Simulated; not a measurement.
AlRh: the effect of functional

AlRh:

```
CELL_PARAMETERS angstrom
2.95734 0.00000 0.00000
0.00000 2.95734 0.00000
0.00000 0.00000 2.95734
ATOMIC_POSITIONS crystal
Rh 0.50000 0.50000 0.50000
Al 0.00000 0.00000 0.00000
```

The cell comes from a database or a generator and needn't be the stable form of this composition.

The cell isn't the ideal one: volume scaled by 0.98.

Alike in all runs:

- Program: an electronic-structure code
- Task: single point
- Potentials or basis: all-electron LAPW, scalar-relativistic
- Cutoff: 250 eV (chosen from the basis error)
- Basis error allowed: 0.001 eV/atom
- k mesh: 9 × 9 × 9
- Occupations: fermi-dirac, width 0.05 eV
- Spin: no spin polarisation

Task: One run gave: pressure 3.2 GPa. Which functional did it use?
A. PBEsol
B. LDA
C. r2SCAN

Result: A.

| functional | pressure (GPa) |
| --- | --- |
| LDA | -2.0 |
| PBEsol | 3.2 |
| r2SCAN | 4.7 |

Wall-clock times with 2 atoms in the input: PBEsol single point, 6.3 s; LDA single point, 8.4 s; r2SCAN single point, 13 s. They ran on one thread of Intel Xeon at 2.7 GHz. Each time covers all that its run computed. The hosts were shared, so the times are rough. The program was a development build.
